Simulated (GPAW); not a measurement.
The system is In2Se3.

```
In Se
1.0
     3.97541    0.00000    0.00000
     1.98610    3.44403    0.00000
     0.01644    0.02833    9.86408
In Se
2 3
Direct
  0.66685 0.66583 0.18963
  0.33315 0.33417 0.81037
  0.66656 0.66882 0.67635
  0.33344 0.33118 0.32365
  0.00000 0.00000 0.00000
```

The cell comes from a database or a generator and needn't be the stable form of this composition.

Base run:

```yaml
Program: GPAW 26.7.0
Functional: PBEsol
Potentials_or_basis: PAW data sets generated in the run's folder for this functional
Cutoff: 600 eV
Basis: pw
k_mesh: 5 × 5 × 2
Occupations: fermi-dirac, width 0.05 eV
Spin: no spin polarisation
```

Its results: band gap on the k mesh 0.47 eV, indirect (least direct gap 0.75 eV); pressure -1.1 GPa; largest force 0.114 eV/Å.

Problem. The run is repeated on the same cell with these changes: functional from PBEsol to LDA; potentials or basis from PAW data sets generated in the run's folder for this functional to the program's PAW data sets (release 1.2.1) made for this functional. What comes out?

Solution. Band gap on the k mesh 0.39 eV, indirect (least direct gap 0.67 eV); pressure -2.8 GPa; largest force 0.183 eV/Å.

Caveats: spin-orbit coupling is left out, which moves the levels of the heavy elements; the mesh misses the band edges, which the band path finds closer together.

Wall-clock times with 5 atoms in the input: PBEsol band structure, 3.9 min; LDA band structure, 4.1 min. They ran on one thread of Intel Xeon Platinum 8259CL (Skylake/Cascade Lake). The times give a sense of scale, and aren't a controlled comparison. The hosts were shared, so the times are rough.
